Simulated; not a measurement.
# VF$_{3}$: settings compared

The command:

```bash
dft run input.yaml --threads 1 --pin off --max-ram 2560MiB --backend cpu --events-out ev --progress --plain --runs-dir out
```

Input:

```yaml
crystal:
  lattice:
    - [2.55941806, 1.47767764, 4.43671753]
    - [-2.55941806, 1.47767764, 4.43671753]
    - [0.0, -2.95536518, 4.43671753]
  atoms:
    - { symbol: V, position: [0.0, 0.0, 0.0], spin: 1.5 }
    - { symbol: V, position: [0.5, 0.5, 0.5], spin: 1.5 }
    - { symbol: F, position: [0.6501, 0.8499, 0.25] }
    - { symbol: F, position: [0.25, 0.6501, 0.8499] }
    - { symbol: F, position: [0.8499, 0.25, 0.6501] }
    - { symbol: F, position: [0.3499, 0.1501, 0.75] }
    - { symbol: F, position: [0.75, 0.3499, 0.1501] }
    - { symbol: F, position: [0.1501, 0.75, 0.3499] }
kpoints:
  mp_grid: { grid: [4, 4, 4], shift: [0, 0, 0] }
magnetization:
  spin_polarized: true
scf:
  occupations: { method: fermi_dirac, width: 0.0347 }
hamiltonian:
  pseudopotentials: { kind: paw }
  xc: r2scan
basis:
  ecutwfc: 500
output:
  forces: true
  stress: true
  eigenvalues: true
  write_density: true
  write_potential: true
  elf: true
  volumetric_format: npy
relax:
  max_steps: 40
  cell: {}
```

Origin of the cell: a database entry, scaled a little.

Output of this run (shortened):

```
Warning: crystal.lattice misses the space group found at crystal.symmetry.tolerance 1.0e-5 in a digit that the deck types, which is why this is a warning: making the lattice exact moves one o […]
Pseudopotentials: kind: paw
Pseudopotential: V, paw, valence charge 13, recommended cutoff 500 eV (meta_gga), V.paw
Pseudopotential: F, paw, valence charge 7, recommended cutoff 500 eV (meta_gga), F.paw
Functional definition: r2SCAN
  exchange = r2scan_x(k0 = k0, k1 = k1, a1 = a1)
  correlation = r2scan_c
Crystal: 8 atoms, lattice volume = 100.678 Å³
Basis set: ecut = 500 eV, 2555 PW (Γ), exchange–correlation on 160×160×160 points (64 copies of the dense FFT grid, shifted against one another)
Bands: 44, of which v1, the nominal top of the filled ones, is band 34 counted from 1 (33 counted from 0)
Symmetry: 12 space group operations
[… 10 lines left out …]
Initial density: superposition of atomic densities (chi_scale 0.1, normalization cell, long waves kept (reshape's long-wave potential 0.01 eV rms))
Starting moments: Σ|m| = 3 μB on 2 of 8 sites
Functional: x = r2scan, c = r2scan; τ floored in thin density (d = 2e-4 eV/Å³)
SCF iter   1: F=—  HF=-10702.385233 eV  Δρ=9.30e-2  dr2=1.56e1  dr2_τ=1.46e-1  dr2_m=1.18e0  M=4.000 μB ∫|m|=4.058 μB
SCF iter   2: F=—  HF=-10701.880106 eV  Δρ=3.66e-2  dr2=5.44e0  dr2_τ=4.94e-2  dr2_m=3.26e-2  M=4.000 μB ∫|m|=4.051 μB  defer=46  κ⁻¹=1.0e0(r=1)
SCF iter   3: F=—  HF=-10701.457284 eV  Δρ=1.57e-2  dr2=1.36e0  dr2_τ=7.43e-3  dr2_m=6.30e-3  M=4.000 μB ∫|m|=4.067 μB  defer=44  κ⁻¹=5.6e-2(r=2)
SCF iter   4: F=—  HF=-10701.329700 eV  Δρ=1.04e-2  dr2=4.96e-1  dr2_τ=4.09e-3  dr2_m=2.02e-3  M=4.000 μB ∫|m|=4.095 μB  defer=71  κ⁻¹=9.8e-3(r=3)
SCF iter   5: F=—  HF=-10701.328378 eV  Δρ=6.75e-3  dr2=1.29e-1  dr2_τ=2.03e-3  dr2_m=1.40e-3  M=4.000 μB ∫|m|=4.122 μB  defer=71  κ⁻¹=1.5e-3(r=4)
[… 8 lines left out …]
SCF iter  14: F=—  HF=-10701.439897 eV  Δρ=3.20e-5  dr2=2.69e-6  dr2_τ=8.95e-8  dr2_m=4.22e-8  M=4.000 μB ∫|m|=4.079 μB  defer=71  κ⁻¹=9.0e-5(r=7)
SCF iter  15: F=—  HF=-10701.439899 eV  Δρ=1.47e-5  dr2=5.64e-7  dr2_τ=1.45e-8  dr2_m=7.10e-9  M=4.000 μB ∫|m|=4.079 μB  defer=71  κ⁻¹=1.4e-5(r=8)
SCF iter  16: F=—  HF=-10701.439899 eV  Δρ=8.29e-6  dr2=1.83e-7  dr2_τ=3.85e-9  dr2_m=2.86e-9  M=4.000 μB ∫|m|=4.079 μB  defer=71  κ⁻¹=7.2e-6(r=8)
SCF iter  17: F=—  HF=-10701.439899 eV  Δρ=3.55e-6  dr2=2.63e-8  dr2_τ=1.37e-9  dr2_m=7.30e-10  M=4.000 μB ∫|m|=4.079 μB  defer=71  κ⁻¹=2.6e-6(r=8)
SCF iter  18: F=-10701.439899 eV  HF=-10701.439899 eV  Δρ=2.32e-6  dr2=1.04e-8  dr2_τ=5.67e-10  dr2_m=6.37e-11  M=4.000 μB ∫|m|=4.079 μB
relax step   1: F+E_penalty+E_count = -10701.439899 eV  Δ(F+E_penalty+E_count) = +0.000e0 eV  max|allowed force component| = 2.259e-1 eV/Å  Δτ_max = 0.0000 Å  P = +3.740 GPa  Ω = 100.678 Å³ […]
relax step   2: F+E_penalty+E_count = -10701.471921 eV  Δ(F+E_penalty+E_count) = -3.202e-2 eV  max|allowed force component| = 1.314e-1 eV/Å  Δτ_max = 0.0167 Å  P = +1.604 GPa  Ω = 101.584 Å³ […]
relax step   3: F+E_penalty+E_count = -10701.491531 eV  Δ(F+E_penalty+E_count) = -1.961e-2 eV  max|allowed force component| = 1.149e-2 eV/Å  Δτ_max = 0.0457 Å  P = -0.537 GPa  Ω = 101.323 Å³ […]
relax step   4: F+E_penalty+E_count = -10701.497851 eV  Δ(F+E_penalty+E_count) = -6.320e-3 eV  max|allowed force component| = 1.416e-2 eV/Å  Δτ_max = 0.0300 Å  P = -0.673 GPa  Ω = 100.114 Å³ […]
relax step   5: F+E_penalty+E_count = -10701.503094 eV  Δ(F+E_penalty+E_count) = -5.243e-3 eV  max|allowed force component| = 1.410e-2 eV/Å  Δτ_max = 0.0346 Å  P = -0.200 GPa  Ω = 98.209 Å³ […]
relax step   6: F+E_penalty+E_count = -10701.503213 eV  Δ(F+E_penalty+E_count) = -1.187e-4 eV  max|allowed force component| = 4.676e-4 eV/Å  Δτ_max = 0.0038 Å  P = -0.008 GPa  Ω = 98.234 Å³ […]
relax step   7: F+E_penalty+E_count = -10701.500373 eV  Δ(F+E_penalty+E_count) = +2.840e-3 eV  max|allowed force component| = 4.188e-4 eV/Å  Δτ_max = 0.0000 Å  P = +0.011 GPa  Ω = 98.234 Å³  stress off target by 2.97e-2 GPa […]
SCF 7 converged in 9 iterations: F = -10701.500373 eV  dr2 = 9.27e-12
basis re-selected at this cell: Δ(F+E_penalty+E_count) = +2.840e-3 eV, ΔP = +0.019 GPa vs the last step (what re-selecting the basis moved, of the pressure what is left beyond the Pulay corre […]
an SCF from antiferromagnetic starting moments (-1.90, 1.90, 0.00, 0.00, 0.00, 0.00, 0.00, 0.00 Bohr magnetons, atom by atom) was not made, so that it is not known whether that order lies low […]
SCF converged after 9 iterations
Stability not checked: this state was not tested for a lower state beside it, because the mixer in use, unlike msr1, does not test its closes by its own steps (another_mixer; see scf.mixing.algorithm and scf.lower_state_search)
Magnetization: 4.0000 μB (36.0000 up, 32.0000 down)
Absolute magnetization: 4.0890 μB (∫|ρ↑−ρ↓|, with the PAW one-centre terms)
Spin contamination: 0.0118 ħ² per cell (⟨S²⟩ above its minimum at these occupations)
Per-site moments (μB) at R_I (Å): [(1.550324, 0.799170), (1.550324, 0.799170), (0.014241, 0.799170), (0.014241, 0.799170), (0.014241, 0.799170), (0.014241, 0.799170), (0.014241, 0.799170), (0.014241, 0.799170)]
Free energy (F): -10701.500373 eV
Harris-Foulkes:  -10701.500373 eV  (|F-HF|=1.82e-12)
Internal energy: -10701.498739 eV  (E = F + TS)
E sigma→0 (E₀):  -10701.499556 eV
Entropy (-TS):   -0.001634 eV (-0.204 meV/atom)
Fermi energy:    5.781361 eV
--- Per-component energies (eV) ---
  E_band       = -878.584208
  E_kinetic    = 1911.756185
  E_local      = -6631.414342  (includes V_loc(G=0)·N_el)
  E_nonlocal   = 348.343745
  E_hartree    = 2650.203261
  E_xc         = -725.211812
  E_vxc        = -1059.180208  (∫ρ·V_xc dr)
  E_paw        = -3461.680098  (= ΣΔE_a)
  E_vpaw       = -823.478253  (= ΣTr[D̂ρ^β])
  E_aug_tail   = 0.006873  (compensation charges beyond the density's cutoff)
  E_vtau       = 74.975345  (kinetic-family band-sum trace: ∫τ·v_τ [+ j·A + Jᵃ·Aᵃ] dr)
  E_ewald      = -4792.782639
  E_core_change = -0.719911  (= ΣΔE_core)
  E_smearing   = -0.001634  (= −TS)
  Σ components = -10701.500373   (vs F -10701.500373, Δ=0.00e0)
--- Forces (eV/Å), atoms counted from 1 ---
  atom   1  V      0.000000     0.000000     0.000000
  atom   2  V      0.000000     0.000000     0.000000
  atom   3  F     -0.000419    -0.000000    -0.000000
  atom   4  F      0.000209    -0.000363    -0.000000
  atom   5  F      0.000209     0.000363     0.000000
  atom   6  F      0.000419     0.000000     0.000000
  atom   7  F     -0.000209     0.000363     0.000000
  atom   8  F     -0.000209    -0.000363    -0.000000
  max |Σ_I F_I| component: 1.30e-18 eV/Å
--- Stress (GPa, compression-positive) ---
        0.029712       0.000000       0.000000
        0.000000       0.029712       0.000000
        0.000000       0.000000      -0.027890
  P = ⅓ Tr σ = 0.0105 GPa (0.105 kbar)
--- Relaxed structure (6 steps of the walk, 6 accepted, 1 SCFs on fresh bases) ---
  F+E_penalty+E_count = -10701.500373 eV   max|allowed force component| = 4.188e-4 eV/Å   (the final SCF, on the basis selected at the relaxed cell)
  cell:  # Å, volume = 98.2336 Å³
    - [2.511782, 1.450177, 4.494749]
    - [-2.511782, 1.450177, 4.494749]
    - [0.0, -2.900358, 4.494747]
  atoms:
    - { symbol: V, position: [4.672e-19, -3.694e-19, 0.0] }
    - { symbol: V, position: [0.500000, 0.500000, 0.500000] }
    - { symbol: F, position: [0.626044, 0.873956, 0.250000] }
    - { symbol: F, position: [0.250000, 0.626044, 0.873956] }
    - { symbol: F, position: [0.873956, 0.250000, 0.626044] }
    - { symbol: F, position: [0.373956, 0.126044, 0.750000] }
    - { symbol: F, position: [0.75, 0.373956, 0.126044] }
    - { symbol: F, position: [0.126044, 0.75, 0.373956] }
```

The same input was run again with these changes:

1. `basis.xc_grid` default → 1
2. `hamiltonian.xc` r2scan → lda; `scf.mixing.preconditioner` default → none
3. `scf.convergence.dr2_threshold` default → 1.0e-09; `kpoints.mp_grid.grid` [4, 4, 4] → [2, 2, 2]
4. `hamiltonian.hubbard` default → { sites: [{ species: F, l: f, u_eff: 30.0 }] }; `scf.max_iter` default → 50

```json
{"run": "base", "end": "converged", "SCF iterations": "72", "volume (Å³/atom)": "12.28", "max force component (eV/Å)": "0.000", "moment (μB)": "4.00", "ΔE(σ→0) (meV/atom)": "0"}
{"run": "1", "end": "converged", "SCF iterations": "81", "volume (Å³/atom)": "12.26", "max force component (eV/Å)": "0.000", "moment (μB)": "4.00", "ΔE(σ→0) (meV/atom)": "-0.21"}
{"run": "2", "end": "converged", "SCF iterations": "62", "volume (Å³/atom)": "11.51", "max force component (eV/Å)": "0.000", "moment (μB)": "4.00", "ΔE(σ→0) (meV/atom)": "–"}
{"run": "3", "end": "converged", "SCF iterations": "90", "volume (Å³/atom)": "12.38", "max force component (eV/Å)": "0.002", "moment (μB)": "4.00", "ΔE(σ→0) (meV/atom)": "0.47"}
{"run": "4", "end": "input refused", "SCF iterations": "0", "volume (Å³/atom)": "–", "max force component (eV/Å)": "–", "moment (μB)": "–", "ΔE(σ→0) (meV/atom)": "–"}
```

Energies are compared only where functional, datasets, charge and starting cell are the same.

Caveats of the base run: one start, so the magnetic state may not be the lowest; the k mesh is coarse if the cell is a metal; the relaxation held the start's symmetry, so the end may be a saddle point.

The base run ran for 3 min on 1 thread of Arm Neoverse V1, on a shared host, peak memory 0.74 GiB, from the program's own first density.
